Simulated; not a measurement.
Why doesn't this CoO calculation finish?

The cell (2 atoms) is CoO as an experimental structure (space group Fm-3m). Source: COD entry 1541662; it may be a high-temperature, high-pressure or metastable form.

Computed with an electronic-structure code, DFT, PBE+U, PAW, plane waves, scalar-relativistic.

```yaml
crystal:
  lattice:
    - [0.0, 2.129, 2.129]
    - [2.129, 0.0, 2.129]
    - [2.129, 2.129, 0.0]
  atoms:
    - { symbol: O, position: [0.5, 0.5, 0.5] }
    - { symbol: Co, position: [0.0, 0.0, 0.0], spin: 3.0 }
magnetization:
  spin_polarized: true
hamiltonian:
  xc: pbe
  pseudopotentials: { kind: paw }
  hubbard: { sites: [{ species: Co, l: d, u_eff: 3.32 }] }
basis:
  ecutwfc: 420
kpoints:
  mp_grid: { grid: [8, 8, 8] }
scf:
  occupations: { method: fermi_dirac, width: 0.03 }
  lower_state_search: "off"
  algorithm: density_mixing
  max_iter: 60
  mixing: { algorithm: anderson, ndim: 1, beta: 0.2, preconditioner: none }
output:
  forces: true
  stress: true
```

The starting density is a sum of atomic densities.

A static U favours moments and orbital order; the result depends on U and need not be the measured state. With one magnetic atom in the cell its copies can only be parallel; orders in a larger cell may lie lower. Only one magnetic start was run, with no search, so the state need not be the lowest.

The run was started with:
```sh
dft run input.yaml --threads 2 --pin off --max-ram 5120MiB --backend cpu --events-out ev --progress --plain --runs-dir out
```

Time: 3.3 s on 2 threads of Arm Neoverse V1, with other jobs on the host, peak memory 0.25 GiB.

```tsv
iteration	Harris–Foulkes energy + 5692 (eV)	largest residual (eV)	M (μB)	absolute moment (μB)
1	0.1316	2.66e+01	1.62	1.62
2	1.0743	5.03e+00	3.03	3.04
3	1.9021	1.85e-01	3.00	3.00
4	1.7484	5.79e-02	3.00	3.01
5	1.6533	3.43e-02	3.00	3.01
6	1.5852	2.18e-02	3.00	3.02
12	1.4448	1.75e-03	2.98	3.00
17	1.4295	3.02e-04	2.94	2.96
22	1.4263	9.56e-05	2.90	2.92
28	1.4251	3.13e-05	2.88	2.89
33	1.4247	1.18e-05	2.86	2.88
39	1.4246	3.37e-06	2.85	2.87
44	1.4245	1.13e-06	2.85	2.87
49	1.4245	3.70e-07	2.85	2.86
55	1.4245	9.52e-08	2.85	2.86
56	1.4245	7.60e-08	2.85	2.86
57	1.4245	6.05e-08	2.85	2.86
58	1.4245	4.81e-08	2.85	2.86
59	1.4245	3.83e-08	2.85	2.86
60	1.4245	3.05e-08	2.85	2.86
```

The run ends with: did not converge after 60 iterations: onsite_residual = 7.99e-7 (threshold 1.00e-7), under the density mixer `anderson` [...]

**Question.** What is the cause, and what cures it?

**Answer.** The density has nearly settled (residual 3.1e-08 eV after 60 iterations), but the on-site occupations lag behind it. The test that isn't met at the end is that of the on-site occupations (PAW one-centre and Hubbard) (residual 7.99e-7 eV). The setting at fault is “linear mixing, β 0.2, no preconditioner”: with the default settings (MSR1 mixing, preconditioner none) the same cell converges in 13 iterations, spin-polarised, site moments O1 0.23, Co2 2.50 μB, total 2.85 μB per cell, no gap on the k-mesh. With simple mixing and a small β each step removes only a small part of the error. Changes that cure it: mixing history raised to 8 (18 iterations). No help: β lowered to 0.05 (still too slow, last residual 6e-04 eV); Kerker preconditioner added (still too slow, last residual 2e-07 eV).
